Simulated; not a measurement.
# Cu2Se: the cost of one run

Method: DFT LDA, scalar-relativistic.

### Step 1. The starting structure

The structure is cubic, space group F-43m (No. 216). Conventional cell: a = 5.840 Å, b = 5.840 Å, c = 5.840 Å, α = 90.00°, β = 90.00°, γ = 90.00°. Around Cu (site symmetry -43m) lie 4 Cu at 2.53 Å and 4 Se at 2.53 Å. Cu (site symmetry -43m) has 4 Cu at 2.53 Å in its first shell of neighbours. Se (site symmetry -43m) is surrounded by 4 Cu at 2.53 Å.

Structure file:

```cif
data_structure
_symmetry_space_group_name_H-M 'F-43m'
_symmetry_Int_Tables_number 216
_cell_length_a 5.8400
_cell_length_b 5.8400
_cell_length_c 5.8400
_cell_angle_alpha 90.000
_cell_angle_beta 90.000
_cell_angle_gamma 90.000
_cell_volume 199.18
loop_
_atom_site_label
_atom_site_type_symbol
_atom_site_symmetry_multiplicity
_atom_site_Wyckoff_symbol
_atom_site_fract_x
_atom_site_fract_y
_atom_site_fract_z
_atom_site_occupancy
Cu1 Cu 4 c 0.25000 0.25000 0.25000 1
Cu2 Cu 4 b 0.50000 0.00000 0.00000 1
Se1 Se 4 a 0.00000 0.00000 0.00000 1
```

The file gives the conventional cell by its symmetry; the runs use the cell typed in the input.

Atoms are numbered in the order of the input: Cu1, Cu2, Se3.

### Step 2. After the deformation

Space group F-43m before, R3m after.

### Step 3. LAPW, all electrons

Input file input.yaml:

```yaml
crystal:
  lattice:
    - [-0.0292, 2.9054, 2.9054]
    - [2.9054, -0.0292, 2.9054]
    - [2.9054, 2.9054, -0.0292]
  atoms:
    - { symbol: Cu, position: [0.75, 0.75, 0.75] }
    - { symbol: Cu, position: [0.5, 0.5, 0.5] }
    - { symbol: Se, position: [0.0, 0.0, 0.0] }
kpoints:
  mp_grid: { grid: [12, 12, 12] }
  band_path:
    path:
      - [0.0, 0.0, 0.0]
      - [0.5, 0.5, 0.5]
      - [0.2525443832, 0.5, 0.7474556168]
      - [-0.2525443832, 0.2525443832, 0.5]
      - [0.0, 0.0, 0.5]
      - [0.0, 0.0, 0.0]
      - [-0.3762721916, 0.0, 0.3762721916]
      - [0.0, 0.3762721916, 0.6237278084]
      - [0.0, 0.5, 0.5]
    npoints: 5
scf:
  occupations: { method: fermi_dirac, width: 0.05 }
hamiltonian:
  xc: lda
  pseudopotentials: { kind: all_electron, lapw: { basis_error: 0.0005 } }
output:
  forces: true
  stress: true
  eigenvalues: true
```

Run with:

```sh
> dft run input.yaml --threads 1 --pin off --max-ram 4096MiB --backend cpu --events-out ev --progress --plain --runs-dir out
```

**Question.** How long does this run take on 1 thread of Intel Xeon 6975P-C (Granite Rapids), shared host, and how much memory does it need?

About 1.8 min, with a peak of 1 GiB.
